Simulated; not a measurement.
## One structure, 3 elements: TiAs, ZrAs, HfAs

Plane-wave DFT with scalar-relativistic PAW potentials, cutoff 420 eV, Γ-centred meshes chosen by cell and gap, Gaussian smearing with energies taken to zero width. Every cell was relaxed (cell and atoms) in a run of its own, within the symmetry of its start. Functional: PBE.

All members share space group P6_3/mmc and the same sites; only the element on one set of sites changes (Ti, Zr, Hf). Members needn't be the stable form of their composition. Energies over the elements, where given, are against the elements' standard states in the same functional (H₂, N₂, O₂ and halogens uncorrected, Hg as a solid). The first member:

Space group P6_3/mmc (No. 194). a = 3.664 Å, b = 3.664 Å, c = 6.115 Å, α = 90.00°, β = 90.00°, γ = 120.00°
```json
{"atom": "Ti", "site": "2a", "symmetry": "-3m.", "x": "0.0000", "y": "0.0000", "z": "0.5000"}
{"atom": "As", "site": "2c", "symmetry": "-6m2", "x": "0.6667", "y": "0.3333", "z": "0.7500"}
```

```csv
compound,V (Å³/atom),a (Å),c (Å),energy over elements (eV/atom)
TiAs,17.77,3.664,6.115,-0.916
HfAs,20.41,3.791,6.558,-0.952
```

Question: Predict the member with Zr.

Answer: V (Å³/atom) 21.00, a (Å) 3.815, c (Å) 6.665, energy over elements (eV/atom) -1.100. Interpolating linearly in period between Ti and Hf would give 19.09 Å³/atom (9.1 % too small), with -0.934 eV/atom over the elements. Over the whole series the volume has no steady trend down the group (least for Ti); all are metallic on the mesh; binding against the elements is strongest for Zr. Hf is no larger than Zr here (20.41 against 21.00 Å³/atom), as one expects from the lanthanide contraction and relativistic shrinking of 6s.

Spin-orbit coupling is left out, which matters for the bands of heavy elements.

Timing: 7 timed runs behind this (inputs of 2 to 4 atoms) took 5.6 s to 1.8 min of wall time each (median 16 s), on 1 to 4 threads of various Arm Neoverse and Intel Xeon processors (where recorded). Launch command of the longest: `dft run input.yaml --threads 1 --pin off --max-ram 2560MiB --backend cpu --events-out ev --progress --plain --runs-dir out`. Some hosts were shared with other jobs. The program was a development build.
